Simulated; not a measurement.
Crystal: Sr2CuO3.

```
Sr Cu O
1.0
    -1.74250    1.95600    6.34400
     1.74250   -1.95600    6.34400
     1.74250    1.95600   -6.34400
Sr Cu O
2 1 3
Direct
  0.85240 0.35240 0.50000
  0.14760 0.64760 0.50000
  0.50000 0.00000 0.50000
  0.00000 0.00000 0.00000
  0.65400 0.15400 0.50000
  0.34600 0.84600 0.50000
```

Base run:

| Item | Value |
| --- | --- |
| Program | unnamed code |
| Functional | LDA |
| Potentials or basis | built-in PAW |
| Cutoff | 420 eV |
| Density cutoff | 1680 eV |
| k mesh | 10 × 10 × 10 |
| Occupations | fermi-dirac, width 0.05 eV |
| Spin | no spin polarisation |

Its results: band gap on the k mesh none (metal or under the smearing width); pressure -6.3 GPa; largest force 0.190 eV/Å.

Problem. The run is repeated on the same cell with these changes: functional from LDA to PBEsol. What comes out?

Solution. Band gap on the k mesh none (metal or under the smearing width); pressure -2.1 GPa; largest force 0.165 eV/Å.

PBEsol binds less tightly than LDA, so the same cell stands under more pressure.

Caveats: an odd number of electrons without spin polarisation forces a metal; a magnetic or distorted state may lie lower; the run has no spin polarisation; semilocal functionals often make such compounds metallic where correlation or magnetic order opens a gap, which also shifts bond lengths; the PAW data sets come from PBE, with cores solved anew for the run's functional, which leaves a small shift of forces and pressure.

Not every run made on this cell is shown here.

Wall time of the runs with 6 atoms in the input: LDA band structure, 20 s; PBEsol band structure, 20 s. They ran on 2 threads of Intel Xeon Platinum 8488C (Sapphire Rapids). Launch command: `dft run input.yaml --threads 2 --pin off --max-ram 5632MiB --backend cpu --events-out ev --progress --plain --runs-dir out`. Each time covers all that its run computed. The hosts were shared with other jobs. The program was a development build.
